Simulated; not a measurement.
Set up this calculation, as the native input.

| Property | Result |
| --- | --- |
| Task | single point |
| Functional | PBE |
| Potentials or basis | all-electron LAPW, scalar-relativistic |
| Cutoff | 167 eV (chosen from the basis error) |
| Basis error allowed | 0.001 eV/atom |
| k mesh | 8 × 8 × 8 |
| Occupations | fermi-dirac, width 0.05 eV |
| Spin | no spin polarisation |

Crystal: Li2Se.

```
Se Li
1.0
     0.00000    3.00250    3.00250
     3.00250    0.00000    3.00250
     3.00250    3.00250    0.00000
Se Li
1 2
Cartesian
  0.0000 0.0000 0.0000
  4.5038 4.5038 4.5038
  1.5012 1.5012 1.5012
```

The input as run:

input.yaml

```yaml
crystal:
  lattice:
    - [0.0, 3.0025, 3.0025]
    - [3.0025, 0.0, 3.0025]
    - [3.0025, 3.0025, 0.0]
  atoms:
    - { symbol: Se, position: [0.0, 0.0, 0.0] }
    - { symbol: Li, position: [0.75, 0.75, 0.75] }
    - { symbol: Li, position: [0.25, 0.25, 0.25] }
kpoints:
  mp_grid: { grid: [8, 8, 8] }
scf:
  occupations: { method: fermi_dirac, width: 0.05 }
hamiltonian:
  xc: pbe
  pseudopotentials: { kind: all_electron, lapw: { basis_error: 0.001 } }
output:
  forces: true
  stress: true
  eigenvalues: true
  populations: true
```

Potentials or basis: all-electron LAPW, scalar-relativistic.

Run with:

```bash
$ dft run input.yaml --threads 2 --pin off --max-ram 6144MiB --backend cpu --events-out ev --progress --plain --runs-dir out
```

It gave:

```json
{
 "Pressure": "0.0 GPa",
 "Band gap on the k mesh": "2.98 eV, indirect (least direct gap 3.38 eV)",
 "Loewdin charges": "Se -1.13; Li +0.63 e"
}
```

It took 2.9 s on 2 threads of Arm Neoverse V1, with other jobs on the host, peak memory 0.26 GiB.
